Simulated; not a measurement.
## Gradients around a point defect in Si3N4 with phosphorus replacing Si

Defect: phosphorus replacing Si, cell charge +1, 42 atoms; a supercell of Si3N4 (space group P6_3/m) built from a COD entry, with the ions relaxed around the defect (PBE).

```cif
data_Si17PN24
_symmetry_space_group_name_H-M 'Pm'
_symmetry_Int_Tables_number 6
_cell_length_a 7.6170
_cell_length_b 8.7402
_cell_length_c 7.6170
_cell_angle_alpha 90.000
_cell_angle_beta 120.000
_cell_angle_gamma 90.000
loop_
_atom_site_label
_atom_site_type_symbol
_atom_site_symmetry_multiplicity
_atom_site_Wyckoff_symbol
_atom_site_fract_x
_atom_site_fract_y
_atom_site_fract_z
P P 1 b 0.5944 0.5000 0.8250
Si2 Si 2 c 0.5899 0.1665 0.8225
Si4 Si 2 c 0.7683 0.3317 0.5943
Si5 Si 1 a 0.7682 0.0000 0.5945
Si7 Si 1 b 0.1756 0.5000 0.7717
Si8 Si 2 c 0.1735 0.1665 0.7688
Si10 Si 2 c 0.4061 0.3331 0.1744
Si11 Si 1 a 0.4062 0.0000 0.1742
Si13 Si 1 b 0.2360 0.5000 0.4056
Si14 Si 2 c 0.2299 0.1665 0.4037
Si16 Si 2 c 0.8281 0.3352 0.2351
Si17 Si 1 a 0.8235 0.0000 0.2303
N19 N 1 b 0.3446 0.5000 0.6734
N20 N 2 c 0.3304 0.1686 0.6647
N22 N 2 c 0.6673 0.3352 0.3341
N23 N 1 a 0.6667 0.0000 0.3342
N25 N 1 b 0.6967 0.5000 0.6756
N26 N 2 c 0.7011 0.1670 0.6722
N28 N 2 c 0.0302 0.3347 0.7000
N29 N 1 a 0.0298 0.0000 0.7003
N31 N 1 b 0.3313 0.5000 0.0314
N32 N 2 c 0.3317 0.1671 0.0302
N34 N 2 c 0.3022 0.3331 0.3318
N35 N 1 a 0.2990 0.0000 0.3293
N37 N 1 b 0.9750 0.5000 0.3051
N38 N 2 c 0.9667 0.1675 0.2934
N40 N 2 c 0.6681 0.3416 0.9655
N41 N 1 a 0.6657 0.0000 0.9682
```

One atom of each set is listed; the run and its k-mesh use a cell of 42 atoms with edges of 7.62, 7.62, 8.74 Å.

All values are calculated (DFT, PBE, plane waves and PAW (field gradients read without the response of the frozen cores, which leaves them typically 4 to 6 % off), scalar-relativistic, 420 eV cutoff, Γ-centred 4×4×3 k-points, Fermi–Dirac smearing 0.01 eV, cell charge +1), not measured.

Conventions: |V_zz| ≥ |V_yy| ≥ |V_xx|, η = (V_xx − V_yy)/V_zz, C_Q = eQV_zz/h.

Moments used: Q(14N) = 20.44 mb. A dash for C_Q marks nuclei without such a moment.

Q: List the sites by distance from the defect with their parameters.

A: The run is not spin-polarised.

```
site  atoms alike  distance (Å)  V_zz (10²¹ V/m²)     η  C_Q (MHz)
   P            1          0.00              1.05  0.67          –
 N19            1          1.66             -6.55  0.63      -3.24
 N40            2          1.67             -6.93  0.57      -3.43
 N25            1          1.67             -6.68  0.55      -3.30
 Si2            2          2.92              2.06  0.61          –
Si13            1          2.99             -1.46  0.55          –
 Si7            1          3.01              1.20  0.24          –
 Si4            2          3.05              1.72  0.69          –
Si16            2          3.07              2.66  0.11          –
Si11            1          5.66              0.88  0.31          –
 N29            1          5.84             -5.18  0.10      -2.56
```

The nearest sites are listed, then the nearest (where missing) and the farthest of each element: 11 of 28 sites, with |V_zz| up to 5.70 on the others.

In the pure host the sites of N and Si aren't cubic and carry a gradient already, which isn't given here, so their values aren't the defect's effect alone.

The impurity has 4 N at 1.66–1.67 Å.

The defect repeats with the cell of 42 atoms, so it feels its images. Si11 and N29 lie about as near to a second image as to the first, so V_zz and η there (zeros too) aren't those beside a lone defect. The relaxation keeps the site symmetry m of the start, so the impurity can move only within its mirror plane; a start off the site could end lower. A uniform background compensates the cell's charge.

The relaxation (6 steps) took 95 s of wall time (6.2 min of CPU time) and 2.3 GiB at its peak, on 4 threads of Intel Xeon Platinum 8488C (Sapphire Rapids) (x86_64; 16 cores open to the job, memory cap 8.0 GiB, no GPU), a shared host with a load of 0.3 a core.
